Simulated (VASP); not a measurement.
HfV2:

```
Hf V
1.0
     0.00000    3.70600    3.70600
     3.70600    0.00000    3.70600
     3.70600    3.70600    0.00000
Hf V
2 4
Direct
  0.00000 0.00000 0.00000
  0.25000 0.25000 0.25000
  0.62500 0.62500 0.62500
  0.12500 0.62500 0.62500
  0.62500 0.62500 0.12500
  0.62500 0.12500 0.62500
```

```yaml
Program: VASP 6.6.1
Task: relaxation of cell and atoms
Functional: LDA
Potentials_or_basis: VASP PAW LDA potentials, release 64 (Hf_pv, V_sv)
Cutoff: 600 eV
k_mesh: 10 × 10 × 10
Occupations: methfessel-paxton, width 0.1 eV
Spin: no spin polarisation
```

At the start: pressure -15.5 GPa; volume 16.97 Å³/atom.

**Question.** Where does the relaxation end?

**Answer.** Over 4 steps the energy falls by 97.5 meV/atom and the volume is 15.13 Å³/atom (-10.8 %); space group Fd-3m (No. 227, to 0.05 Å).

Step by step:
```
step  energy change (eV)  largest force (eV/Å)  pressure (GPa)  volume (Å³)
   1              0.0000                0.0000          -15.49       101.80
   2              0.3335                0.0000           29.12        79.50
   3             -0.5847                0.0000           -0.62        91.08
   4             -0.5852                0.0000           -0.01        90.79
```

Final structure:
```
CELL_PARAMETERS angstrom
0.00000 3.56726 3.56726
3.56726 0.00000 3.56726
3.56726 3.56726 0.00000
ATOMIC_POSITIONS crystal
Hf 0.00000 0.00000 0.00000
Hf 0.25000 0.25000 0.25000
V 0.62500 0.62500 0.62500
V 0.12500 0.62500 0.62500
V 0.62500 0.62500 0.12500
V 0.62500 0.12500 0.62500
```

Caveat: the volume moved by -11 % from the deposited cell, more than functionals usually miss.

The LDA cell relaxation behind this (6 atoms in its input) took 4 min (wall time) on 2 MPI ranks of Intel Xeon 6975P-C (Granite Rapids). The command was `mpirun -np 2 vasp_std > vasp.out`. The host was shared with other jobs, which can slow a run.
